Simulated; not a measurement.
## Mn on a Gd site in GdTiGe, calculated

Level of theory: PBE, collinear spin, scalar-relativistic; plane waves to 420 eV (PAW set soft_2), k-mesh 3×3×3.

The relaxed host crystal (no gap at this level of theory):

```
CELL_PARAMETERS angstrom
4.07001 0.00000 0.00000
0.00000 4.07001 0.00000
0.00000 0.00000 7.80814
ATOMIC_POSITIONS crystal
Gd 0.50000 0.00000 0.65372
Gd 0.00000 0.50000 0.34628
Ti 0.00000 0.00000 0.00000
Ti 0.50000 0.50000 0.00000
Ge 0.50000 0.00000 0.23666
Ge 0.00000 0.50000 0.76334
```

Supercell of 24 atoms, rows of the matrix [[0,2,0],[-2,0,0],[1,-1,1]] times the cell vectors; Mn on a Gd site at (0.500, 0.000, 0.654) in fractions of the cell above. Atoms are relaxed at the host's cell. The cell loses 1 of its 8 Gd, so this is a heavily doped crystal.

Nearest atoms to the Mn atom: in the perfect crystal Ge 3.00 Å, Ge 3.00 Å, Ge 3.00 Å, Ge 3.00 Å, Ge 3.26 Å, Ti 3.38 Å, Ti 3.38 Å, Ti 3.38 Å; relaxed Ge 2.82 Å, Ge 2.82 Å, Ge 2.82 Å, Ge 2.82 Å, Ti 2.90 Å, Ti 2.90 Å, Ti 2.90 Å, Ti 2.90 Å.

```json
{"charge": "0", "moment of the cell (μB)": "50.08", "moment on Mn (μB)": "3.66", "gap of the cell on the mesh (eV)": "0.00"}
```

Formation energy of the neutral defect: 2.20 eV, taking atoms from and to the elements' standard states (no corrections for gases), so it belongs to those chemical potentials alone.

Caveats: Gd without a U keeps its half-filled shell, but its 4f levels lie too near the Fermi level; open f or d shells may hold a state above the lowest; small supercell, so energies and levels can be off by tenths of an eV; the atoms kept the symmetry of the start, so a distorted state could lie lower.

Mn is too small for the Gd site and moves off its centre towards the Ti layer: the four Ti contacts shorten from as much as 3.38 Å to 2.90 Å, while the four nearest Ge draw in only to 2.82 Å. These are still long for Mn–Ge bonds, so the site remains loosely filled. Weak d-orbital overlap with the neighbours and strong intra-atomic exchange probably explain the large Mn moment of 3.66 μB.

The cell moment of 50.08 μB points to largely parallel Gd 4f moments. It is smaller than these and the Mn moment would give together, which suggests an opposing polarisation, probably in the Ti 3d states. GdTiGe with this layered structure is known as an antiferromagnet, so the net moment likely reflects the spin arrangement chosen at the start and not the magnetic ground state.

The formation energy of 2.20 eV shows that the substitution is unfavourable relative to the elements, in keeping with the size mismatch and the loss of Gd–Ge bonding. Whether Mn would prefer the Ti site remains open.

Wall times, where recorded: PBE single point (24 atoms), 43 s; PBE cell relaxation (6 atoms), 58 s; PBE relaxation (24 atoms), 6 min. They ran on 8 threads of Arm Neoverse V1. Launch command: `dft run input.yaml --threads 8 --pin off --max-ram 14336MiB --backend cpu --events-out ev --progress --plain --runs-dir out`. The times give a sense of scale, and aren't a controlled comparison. The machines were shared with other jobs. The program was a development build.
